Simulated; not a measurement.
## YSi$_{2}$Pd$_{2}$ single point

input.yaml

```yaml
crystal:
  lattice:
    - [0.0, 4.162139, 0.0]
    - [4.162139, 0.0, 0.0]
    - [2.08107, 2.08107, -4.965306]
  atoms:
    - { symbol: "Y", position: [0.0, 0.0, 0.0] }
    - { symbol: Pd, position: [0.75, 0.25, 0.5] }
    - { symbol: Pd, position: [0.25, 0.75, 0.5] }
    - { symbol: Si, position: [0.375, 0.375, 0.25] }
    - { symbol: Si, position: [0.625, 0.625, 0.75] }
  symmetry: { tolerance: 0.0003 }
kpoints:
  mp_grid: { grid: [9, 9, 9], shift: [0, 0, 0] }
  band_path:
    path:
      - [0.0, 0.0, 0.0]
      - [0.5, 0.5, 0.5]
      - [0.5, 0.5, 0.25]
      - [0.0, 0.5, 0.0]
      - [0.0, 0.0, 0.0]
      - [0.0, 0.0, -0.5]
      - [0.0, 0.41216833, -0.29391583]
      - [0.0, 0.58783167, 0.29391583]
      - [0.0, 0.0, 0.0]
      - [0.5, 0.5, 0.5]
      - [0.41216833, 0.58783167, 0.5]
    npoints: 6
magnetization:
  spin_polarized: false
scf:
  occupations: { method: fermi_dirac }
  lower_state_search: "off"
  max_iter: 200
hamiltonian:
  pseudopotentials: { kind: paw }
  xc: pbe
basis:
  ecutwfc: 420
  fft_grid_basis: typed
output:
  forces: true
  stress: true
  eigenvalues: true
  bader: true
  populations: true
  elf: true
  write_potential: true
  volumetric_format: npy
  dos:
    e_range: [-12, 8]
    de: 0.05
    projected: { site_lists: { Pd: [Pd], Si: [Si], "Y": ["Y"] } }
checkpoint:
  read: saved_state
```

The saved state is an earlier solution for the same cell, perhaps on another mesh. 

Excerpt of what it printed:

```
Pseudopotentials: kind: paw
Pseudopotential: Y, paw, valence charge 11, recommended cutoff 420 eV (normal), Y.paw
Pseudopotential: Pd, paw, valence charge 18, recommended cutoff 420 eV (normal), Pd.paw
Pseudopotential: Si, paw, valence charge 4, recommended cutoff 420 eV (normal), Si.paw
Functional definition: PBE
  exchange = pbe_x(kappa = kappa, mu = beta*pi^2/3)
  correlation = pbe_c(beta = beta)
Crystal: 5 atoms, lattice volume = 86.016 Å³
Basis set: ecut = 420 eV, 1661 PW (Γ), exchange–correlation on 60×60×80 points (8 copies of the dense FFT grid, shifted against one another)
Bands: 33, of which v1, the nominal top of the filled ones, is band 28 counted from 1 (27 counted from 0)
Symmetry: 16 space group operations
Space group: I4/mmm (ITA 139), of the structure as read, at distance tolerance 1.3e-3 Å
k-points: 75 of 729
Initial density: read from a saved state, or passed on in memory by an earlier SCF of this step, an earlier step, the calling program or the single point that the run made first
Functional: x = pbe(κ = 0.804, μ = 0.2195), c = pbe(β = 0.0667)
Free energy (F): -19070.6792 eV
Harris-Foulkes:  -19070.6792 eV  (|F-HF|=2.59e-9)
Internal energy: -19070.6009 eV  (E = F + TS)
E sigma→0 (E₀):  -19070.6400 eV
Entropy (-TS):   -0.0783 eV (-15.663 meV/atom)
Fermi energy:    14.2119 eV
--- Forces (eV/Å), atoms counted from 1 ---
  atom   1  Y      0.0000     0.0000     0.0000
  atom   2  Pd     0.0000     0.0000     0.0000
  atom   3  Pd     0.0000     0.0000     0.0000
  atom   4  Si     0.0000     0.0000     1.2183
  atom   5  Si     0.0000     0.0000    -1.2183
--- Stress (GPa, compression-positive) ---
        2.9627       0.0000       0.0000
        0.0000       2.9627       0.0000
        0.0000       0.0000      -0.3789
  P = ⅓ Tr σ = 1.8488 GPa (18.488 kbar)
--- Löwdin populations: 5 sites ---
  site symbol       q [e]
     0      Y     10.7063
     1     Pd     17.2511
     2     Pd     17.2511
     3     Si      4.6539
     4     Si      4.6539
  spilling = 0.0088 (of n_electrons = 55.0000)
```

Origin: a database entry at a rescaled volume.

Timing: the run behind this (5 atoms in its input) took 61 s (wall time) on one thread (processor not recorded). The program was a development build.
